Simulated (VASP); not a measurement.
Runs of VASP 6.6.1 on Cu2O (Cuprite). It takes space group Pn-3m (No. 224, cubic). Conventional cell: a = 4.260 Å, b = 4.260 Å, c = 4.260 Å, α = 90.00°, β = 90.00°, γ = 90.00°. Cu (site symmetry -3m) is surrounded by 2 O at 1.84 Å. O (site symmetry -43m) is surrounded by 4 Cu at 1.84 Å. 

```csv
task,level,potentials or basis,cell,cutoff (eV),smearing,other keys,gap on the mesh (eV),pressure (GPa)
single point,RPBE,"VASP PAW PBE potentials, release 54 (Cu, O)",as given,520,gaussian 0.02 eV,-,0.54,8.3
band structure,BEEF-vdW,"VASP PAW PBE potentials, release 64 (Cu_pv, O)",as given,520,gaussian 0.05 eV,-,0.62,-
electrostatic potential,vdW-DF,"VASP PAW PBE potentials, release 64 (Cu_pv, O)",as given,520,gaussian 0.05 eV,LREAL = Auto; EDIFF = 1e-05; NBANDS = 41,(a),(b)
relaxation of the atoms,LDA,"VASP PAW LDA potentials, release 64 (Cu, O_s)","atoms relaxed from: atoms moved at random, drawn with an rms of 0.1 Å",400,gaussian 0.05 eV,-,0.55,-7.6
```

Alike in all rows: no spin polarisation; k mesh 6 × 6 × 6.

**Question.** Fill in the values left out.

**Answer.** (a) 0.67; (b) 8.4.

Caveats: the PAW data sets were made with another functional, which shifts forces and pressure a little (some runs).

A k mesh can miss the band edges.

The runs don't all hold the same shells in valence.

Runs at the PBE level aren't shown here.

Timing: 4 timed runs behind this (inputs of 6 atoms) took 38 s to 30 min of wall time each, on one MPI rank of Intel Xeon Platinum 8488C (Sapphire Rapids). Among them: RPBE single point, 38 s; BEEF-vdW band structure, 2.8 min; LDA relaxation, 30 min. Launch command of the longest: `mpirun -np 1 vasp_std > vasp.out`. This isn't a like-for-like benchmark. The hosts were shared with other jobs.
